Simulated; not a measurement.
Sn2Pt under changes of volume

One of the cells (22.102 Å³/atom); the others are scaled copies at fixed shape and fractional positions:

```
CELL_PARAMETERS angstrom
0.00000 3.21250 3.21250
3.21250 0.00000 3.21250
3.21250 3.21250 0.00000
ATOMIC_POSITIONS crystal
Pt 0.00000 0.00000 0.00000
Sn 0.75000 0.75000 0.75000
Sn 0.25000 0.25000 0.25000
```

```yaml
Program: an electronic-structure code
Functional: PBEsol
Potentials_or_basis: all-electron LAPW, scalar-relativistic
Cutoff: 265 eV (chosen from the basis error)
Basis_error_allowed: 0.001 eV/atom
k_mesh: 7 × 7 × 7
Occupations: fermi-dirac, width 0.05 eV
Spin: no spin polarisation
```

```csv
volume (Å³/atom),energy over the lowest point (meV/atom),pressure (GPa)
20.776,?,?
21.218,24.92,7.0
21.660,9.45,4.2
22.102,1.41,1.7
22.544,0.00,-0.5
22.986,4.46,-2.5
23.428,14.12,-4.3
```

Q: What does the run at 20.776 Å³/atom give?

A: Energy over the lowest point 48.69 meV/atom; pressure 10.2 GPa.

Worked out: A Birch-Murnaghan fit of order 3 (a polynomial in V^(-2/3)) to the other rows has its minimum at 22.42 Å³/atom with B0 = V·E''(V) = 111 GPa and B' = 5.0. It gives 48.80 meV/atom at 20.776 Å³/atom, against the run's 48.69, and -dE/dV = 10.3 GPa, against 10.2.

Energies are extrapolated to zero smearing.

Run times: 7 timed runs behind this (PBEsol single point; inputs of 3 atoms) took 6.8 to 8.3 s of wall time each (median 7.3 s), on 2 threads of Arm Neoverse V2. Launch command: `dft run input.yaml --threads 2 --pin off --max-ram 8192MiB --backend cpu --events-out ev --progress --plain --runs-dir out`. The hosts were shared, and the program was a development build.
